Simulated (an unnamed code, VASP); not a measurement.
## CuO, level by level in two programs

```
Cu O
1.0
     2.29679   -1.67842    0.00000
     2.29679    1.67842    0.00000
    -0.84298    0.00000    4.95616
Cu O
2 2
Direct
  0.00320 0.49680 0.00000
  0.49680 0.00320 0.50000
  0.57140 0.40560 0.25370
  0.40560 0.57140 0.75370
```

Change from the starting cell: volume scaled by 0.94.

Single points on this cell with VASP 6.6.1 and the unnamed code. Each row is one pair of runs. Alike in all rows: spin: off; k mesh: 10 × 10 × 5; smearing: fermi-dirac, width 0.05 eV; VASP's potentials, cutoff: VASP PAW PBE potentials, release 64 (Cu, O), 520 eV.

| level | unnamed code's potentials, cutoff | gap on the k mesh at the Fermi level (eV), VASP | gap on the k mesh at the Fermi level (eV), the unnamed code | pressure (GPa), VASP | pressure (GPa), the unnamed code | largest component of the traceless stress (GPa), VASP | largest component of the traceless stress (GPa), the unnamed code |
| --- | --- | --- | --- | --- | --- | --- | --- |
| PBE | unnamed-code PAW, 420 eV | none | ? | 19.9 | ? | 3.78 | ? |
| PBE | PseudoDojo standard (PBE files), 1252 eV | none | none | 19.9 | 18.8 | 3.78 | 3.57 |
| PBE | unnamed-code NC, 1252 eV | none | none | 19.9 | 19.1 | 3.78 | 3.61 |

**Question.** Fill in what the unnamed code gave in row 1.

**Answer.** gap on the k mesh at the Fermi level (eV): none; pressure (GPa): 19.0; largest component of the traceless stress (GPa): 3.65.

A gap of «none» marks a metal or a gap that the smearing closes.

Caveats: the run has no spin polarisation (some rows); semilocal functionals often make such compounds metallic where correlation or magnetic order opens a gap, which also shifts bond lengths (some rows); the pressure holds a Pulay correction of +0.8 GPa for the finite cutoff (unnamed code).

Wall times: PBE single point in the unnamed code (3 runs), 7.8 to 23 s each on 2 threads. They ran on various Arm Neoverse and Intel Xeon processors. The times give a sense of scale, and aren't a controlled comparison. The hosts were shared, and the unnamed code was a development build.
